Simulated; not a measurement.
A relaxation computed with an electronic-structure code, from input to last step.

```yaml
crystal:
  lattice:
    - [5.419276723, 0.0, 0.0]
    - [-2.7096383615, 4.6932313123, 0.0]
    - [0.0, 0.0, 4.2887671865]
  atoms:
    - { symbol: Mn, position: [0.8491909746, 0.6983819492, 0.25], spin: 1.76 }
    - { symbol: Mn, position: [0.1508090254, 0.8491909746, 0.75], spin: 1.76 }
    - { symbol: Mn, position: [0.3016180508, 0.1508090254, 0.25], spin: 1.76 }
    - { symbol: Mn, position: [0.1508090254, 0.3016180508, 0.75], spin: 1.76 }
    - { symbol: Mn, position: [0.8491909746, 0.1508090254, 0.25], spin: 1.76 }
    - { symbol: Mn, position: [0.6983819492, 0.8491909746, 0.75], spin: 1.76 }
    - { symbol: Sn, position: [0.3333333333, 0.6666666667, 0.25] }
    - { symbol: Sn, position: [0.6666666667, 0.3333333333, 0.75] }
basis:
  ecutwfc: 420
kpoints:
  mp_grid: { grid: [12, 12, 8] }
hamiltonian:
  xc: pbesol
scf:
  occupations: { method: gaussian, width: 0.1 }
output:
  forces: true
  stress: true
  eigenvalues: true
  populations: true
magnetization:
  spin_polarized: true
relax:
  adjacent_minimum: "off"
  f_tol: 0.01
  max_steps: 30
  cell: { stress_tol: 0.1, fix: [volume] }
```

```bash
dft run input.yaml --threads 2 --pin off --max-ram 5120MiB --backend cpu --events-out ev --progress --plain --runs-dir out
```

Level of theory: DFT PBEsol, scalar-relativistic, plane waves, PAW.

The volume is held at 1.03 times that of the relaxed cell.

Of 4 frames 3 are shown, positions in Å and forces in eV/Å; the SCF threshold varies from step to step. Steps run on the plane waves of an earlier cell, with a Pulay correction in the pressure. The basis is chosen afresh for the last frame, the zero of the energies, and at times for earlier ones too; energy and pressure step there, also at an unchanged geometry.

```xyz
8
Lattice="5.4193 0.0000 0.0000 -2.7096 4.6932 0.0000 0.0000 0.0000 4.2888" Properties=species:S:1:pos:R:3:forces:R:3 pbc="T T T" step=1 free_energy_over_end_meV_per_atom=0.43 pressure_GPa=-5.09
Mn    2.7096    3.2777    1.0722    0.0000    0.1096    0.0000
Mn   -1.4837    3.9855    3.2166   -0.0949    0.0548    0.0000
Mn    1.2259    0.7078    1.0722   -0.0949   -0.0548    0.0000
Mn    0.0000    1.4156    3.2166    0.0000   -0.1096    0.0000
Mn    4.1934    0.7078    1.0722    0.0949   -0.0548    0.0000
Mn    1.4837    3.9855    3.2166    0.0949    0.0548    0.0000
Sn    0.0000    3.1288    1.0722    0.0000    0.0000    0.0000
Sn    2.7096    1.5644    3.2166    0.0000    0.0000    0.0000
8
Lattice="5.4216 0.0000 0.0000 -2.7108 4.6952 0.0000 0.0000 0.0000 4.2851" Properties=species:S:1:pos:R:3:forces:R:3 pbc="T T T" step=2 free_energy_over_end_meV_per_atom=0.15 pressure_GPa=-4.96
Mn    2.7108    3.2832    1.0713    0.0000    0.0675    0.0000
Mn   -1.4879    3.9892    3.2139   -0.0585    0.0338    0.0000
Mn    1.2228    0.7060    1.0713   -0.0585   -0.0338    0.0000
Mn    0.0000    1.4120    3.2139    0.0000   -0.0675    0.0000
Mn    4.1987    0.7060    1.0713    0.0585   -0.0338    0.0000
Mn    1.4879    3.9892    3.2139    0.0585    0.0338    0.0000
Sn    0.0000    3.1301    1.0713    0.0000    0.0000    0.0000
Sn    2.7108    1.5651    3.2139    0.0000    0.0000    0.0000
8
Lattice="5.4224 0.0000 0.0000 -2.7112 4.6959 0.0000 0.0000 0.0000 4.2839" Properties=species:S:1:pos:R:3:forces:R:3 pbc="T T T" step=4 free_energy_over_end_meV_per_atom=0.00 pressure_GPa=-4.74
Mn    2.7112    3.2900    1.0710    0.0000   -0.0033    0.0000
Mn   -1.4936    3.9930    3.2129    0.0028   -0.0016    0.0000
Mn    1.2175    0.7029    1.0710    0.0028    0.0016    0.0000
Mn    0.0000    1.4059    3.2129    0.0000    0.0033    0.0000
Mn    4.2048    0.7029    1.0710   -0.0028    0.0016    0.0000
Mn    1.4936    3.9930    3.2129   -0.0028   -0.0016    0.0000
Sn    0.0000    3.1306    1.0710    0.0000    0.0000    0.0000
Sn    2.7112    1.5653    3.2129    0.0000    0.0000    0.0000
```

The run took 4 min on 2 threads of Intel(R) Xeon(R) Platinum 8259CL CPU @ 2.50GHz (Skylake/Cascade Lake), with other jobs on the host, peak memory 1.4 GiB.

The state reached may not be the lowest one. The program reads another magnetic order as possibly lower. Only parallel moments were tried here.